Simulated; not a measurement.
A (011) slab of HfS$_{2}$ (P-3m1 (No. 164)), 4 planes, outer planes HfS2 (top) and HfS2 (bottom), with 12 atoms (Hf4S8) in a surface cell of A = 24.111 Å², as cut from the bulk:

```xyz
12
Lattice="3.5928 0.0000 0.0000 -1.7964 6.7108 0.0000 0.0000 0.0000 23.7644" Properties=species:S:1:pos:R:3 pbc="T T T"
S     0.0000    0.3224    7.5000
Hf    0.0000    5.2682    7.7470
S     1.7964    3.5032    7.9939
S     0.0000    5.5905   10.2568
Hf    1.7964    3.8255   10.5038
S     0.0000    2.0605   10.7507
S     1.7964    4.1479   13.0136
Hf    0.0000    2.3829   13.2606
S     1.7964    0.6179   13.5076
S     0.0000    2.7052   15.7705
Hf    1.7964    0.9402   16.0174
S     1.7964    5.8860   16.2644
```

Theory: DFT PBEsol, scalar-relativistic, plane waves, PAW. Plane waves to 420 eV, a k mesh through Γ of 8×4×1 on the computed 12-atom cell and Gaussian smearing (0.05 eV); no spin polarisation.

Against the same 12 atoms in the bulk, the slab as cut lies 2.702 eV higher and the relaxed slab 1.859 eV higher.

Q: Work out the surface energy before and after relaxation.

A: The slab has two faces, so γ = (E_slab − N·E_bulk)/(2A), the mean of both. As cut: 2.702/(2 × 24.111) = 0.0560 eV/Å², and 1 eV/Å² = 16.02 J/m², so γ = 0.90 J/m². Relaxed: 1.859/(2 × 24.111) = 0.0386 eV/Å² = 0.62 J/m². Relaxation recovers 31 % of the cost of cutting.

Q: What is the ideal work of this cut, per area?

A: Griffith's ideal work is 2γ: 1.80 J/m² if the new faces stay rigid, 1.24 J/m² if they relax. One thickness was run, 4 planes, so γ can still shift with it.

Wall times, where recorded: PBEsol cell relaxation (3 atoms), 65 s on one thread of Arm Neoverse V2; PBEsol single point (12 atoms), 1.9 min on one thread (processor not recorded); PBEsol relaxation (12 atoms), 18 min on one thread (processor not recorded). Each time covers all that its run computed. Some hosts were shared with other jobs. The program was a development build.
